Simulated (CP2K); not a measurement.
Runs of CP2K 2026.2 on SrC2. It takes space group I4/mmm (No. 139, tetragonal). Conventional cell: a = 4.114 Å, b = 4.114 Å, c = 6.766 Å, α = 90.00°, β = 90.00°, γ = 90.00°. Around Sr (site symmetry 4/mmm) lie 10 C at 2.79 to 2.97 Å. Around C (site symmetry 4mm) lie 1 C at 1.19 Å. 

```tsv
task	level	potentials or basis	cell	smearing	EPS_DEFAULT	NGRIDS	CUTOFF of the grids	points a segment of the path (NPOINTS)	bands added on the path	gap on the mesh (eV)	pressure (GPa)	largest force (eV/Å)
single point	PBEsol	POTENTIAL_UZH Sr GTH-PBE-q10, C GTH-PBE-q4; TZVP-MOLOPT-PBE-GTH basis	atoms moved at random, drawn with an rms of 0.05 Å	fermi-dirac 0.05 eV	1.0E-10	5	600 Ry	-	-	1.89	8.1	9.07
band structure	SCAN	POTENTIAL_UZH Sr GTH-SCAN-q10, C GTH-SCAN-q4; TZVP-MOLOPT-SCAN-GTH basis	as given	fermi-dirac 0.05 eV	1.0E-9	5	1300 Ry	8	6	2.37	(c)	5.79
band structure	TASK	POTENTIAL_UZH Sr GTH-SCAN-q10, C GTH-SCAN-q4; TZVP-MOLOPT-SCAN-GTH basis	as given	fermi-dirac 0.01 eV	1.0E-9	4	1300 Ry	6	6	2.92	13.2	(b)
single point	PBEsol	POTENTIAL_UZH Sr GTH-PBE-q10, C GTH-PBE-q4; TZVP-MOLOPT-PBE-GTH basis	as given	fermi-dirac 0.05 eV	1.0E-10	5	600 Ry	-	-	1.83	6.3	7.08
band structure	r2SCAN	POTENTIAL_UZH Sr GTH-SCAN-q10, C GTH-SCAN-q4; TZVP-MOLOPT-SCAN-GTH basis	as given	fermi-dirac 0.01 eV	1.0E-9	4	1300 Ry	6	2	2.35	6.2	5.88
band structure	TB-mBJ	POTENTIAL_UZH Sr GTH-PBE-q10, C GTH-PBE-q4; TZVP-MOLOPT-PBE-GTH basis	as given	fermi-dirac 0.01 eV	1.0E-9	4	900 Ry	6	6	(a)	-	-
```

Alike in all rows: no spin polarisation; k mesh 9 × 9 × 9.

Task: Fill in the values left out.

Result: (a) 2.46; (b) 5.20; (c) 5.8.

Caveats: the basis of atomic orbitals isn't converged, which shifts pressures, moduli and gaps; the potentials were made for another functional, which shifts forces and pressure (some runs); an odd mesh through Γ misses points on the zone boundary, where band edges often lie (some runs); forces of over 1 eV/Å show positions far from the minimum, so gaps and moduli don't describe the material at rest (some runs); this is a model potential without an energy functional, so only levels have meaning (some runs).

A k mesh can miss the band edges, and the runs leave out spin-orbit coupling on Sr.

Wall time of the runs with 3 atoms in the input: PBEsol single point (2 runs), 47 to 64 s each; TB-mBJ band structure, 86 s; SCAN band structure, 1.9 min; r2SCAN band structure, 2.1 min; TASK band structure, 2.6 min. They ran on one thread of Arm Neoverse V2. Launch command of the longest: `OMP_NUM_THREADS=1 cp2k.psmp -i src2_bands.inp -o src2_bands.out`. The times give a sense of scale, and aren't a controlled comparison. The hosts were shared with other jobs, which can slow a run.
